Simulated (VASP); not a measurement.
Set up this calculation in VASP 6.6.1, as the native input.

- Task: single point
- Functional: PBE
- Potentials or basis: VASP PAW PBE potentials, release 64 (Ag_GW, Br_GW)
- Cutoff: 450 eV
- k mesh: 4 × 4 × 4
- Occupations: gaussian, width 0.02 eV
- Spin: no spin polarisation
- Further INCAR settings: ALGO = Fast; EDIFF = 1e-06; NBANDS = 16

The structure of AgBr lies in POSCAR:

```
AgBr
1.0
    3.6040670000      0.0000000000      0.0000000000
    0.0000000000      3.6040670000      0.0000000000
    0.0000000000      0.0000000000      3.6040670000
Ag Br
1 1
Direct
    0.0000000000      0.0000000000      0.0000000000
    0.5000000000      0.5000000000      0.5000000000
```

Measurements of this composition are mostly on another form, of space group No. 225.

One way to write it, as run:

INCAR

```
PREC = Accurate
ENCUT = 450
EDIFF = 1E-6
ISMEAR = 0
SIGMA = 0.02
LREAL = False
LASPH = True
NELM = 80
ALGO = Fast
ISIF = 2
LWAVE = False
LCHARG = False
GGA = PE
NBANDS = 16
```

KPOINTS

```
Automatic mesh
0
Gamma
  4 4 4
```

Potentials or basis: VASP PAW PBE potentials, release 64 (Ag_GW, Br_GW).

The run is started by

```sh
$ cat potpaw_PBE.64/Ag_GW/POTCAR potpaw_PBE.64/Br_GW/POTCAR > POTCAR
$ mpirun -np 1 vasp_std > vasp.out
```

It gave:

The pressure is 0.0 GPa and the band gap on the k mesh is 0.06 eV, indirect (least direct gap 1.35 eV).

Caveat: the k mesh is coarse (spacing up to 0.44 Å⁻¹), so the values aren't converged.

It took 9.4 s on 1 thread of Intel(R) Xeon(R) Platinum 8375C CPU @ 2.90GHz (Ice Lake) (shared host), peak memory 0.16 GiB.
